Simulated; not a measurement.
A crystal relaxed with r2SCAN in a plane-wave code has space group P-3m1 (No. 164) and a = 3.527 Å, c = 6.224 Å.

```csv
atom,site,x,y,z
Sr,1b,0.0000,0.0000,0.5000
Xx,2d,0.6667,0.3333,0.1286
N,2d,0.6667,0.3333,0.7768
```

The r2SCAN gap is direct at Γ: 0.94 eV. With PBE the gap is 0.56 eV and direct, at Γ. LDA gives a direct gap of 0.55 eV at Γ. Meshes: r2SCAN 12×12×4, PBE 12×12×4, LDA 12×12×4.

Question: Which element is Xx?
A. Hg
B. Mg
C. Cd
D. Zn

Answer: D. Xx is Zn: a 5-atom cell of SrZn₂N₂ (P-3m1) from a materials database. Sr is surrounded by 6 N at 2.67 Å; Zn is surrounded by 4 N at 2.12–2.19 Å; N is surrounded by 4 Zn at 2.12–2.19 Å and 3 Sr at 2.67 Å.

The values are computed, spin-unpolarised, and not measurements.

The runs are scalar-relativistic, without spin-orbit coupling.

Cost: 5 timed runs behind this (inputs of 5 atoms) took 2.7 to 27 s of wall time each (median 6.1 s), on 4 threads of Arm Neoverse V1. The hosts were shared, and the program was a development build.
